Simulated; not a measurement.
**LaP2Ru2: the effect of dispersion**

Crystal: LaP2Ru2.

```
La Ru P
1.0
    -2.01271    2.01271    5.47562
     2.01271   -2.01271    5.47562
     2.01271    2.01271   -5.47562
La Ru P
1 2 2
Direct
  0.00000 0.00000 0.00000
  0.25000 0.75000 0.50000
  0.75000 0.25000 0.50000
  0.35491 0.35491 0.00000
  0.64509 0.64509 0.00000
```

The cell is a database's computed one.

Alike in all runs:

```yaml
Program: an electronic-structure code
Task: relaxation of cell and atoms
Functional: PBEsol
Potentials_or_basis: built-in PAW
Cutoff: "420 eV (not typed: the program's choice for these potentials)"
k_mesh: 9 × 9 × 9
Occupations: fermi-dirac, width 0.05 eV
Spin: no spin polarisation
```

Each run relaxes the cell or the atoms first.

```csv
dispersion,relaxed volume (Å³/atom),relaxed volume (Å³/atom)
none,17.07,17.07
D3(BJ),15.96,15.96
D3(BJ)-ATM,16.09,16.09
D4,?,?
```

**Question.** What does the run with dispersion D4 give?

**Answer.** Relaxed volume 16.62 Å³/atom; relaxed volume 16.62 Å³/atom.

Caveats: the plane-wave basis is chosen anew once the cell has moved, so the energies of steps on either side of that aren't comparable; the PAW data sets come from PBE, with cores solved anew for the run's functional, which leaves a small shift of forces and pressure; pairwise dispersion overbinds metals, which lowers pressure and volume (some runs).

Cost: 4 timed runs behind this (inputs of 5 atoms) took 77 s to 1.9 min of wall time each, on one thread of Intel Xeon at 2.3 GHz. For example: PBEsol+D4 cell relaxation, 77 s; PBEsol cell relaxation, 87 s; PBEsol+D3(BJ) cell relaxation, 97 s. The times give a sense of scale, and aren't a controlled comparison. The hosts were shared, so the times are rough. The program was a development build.
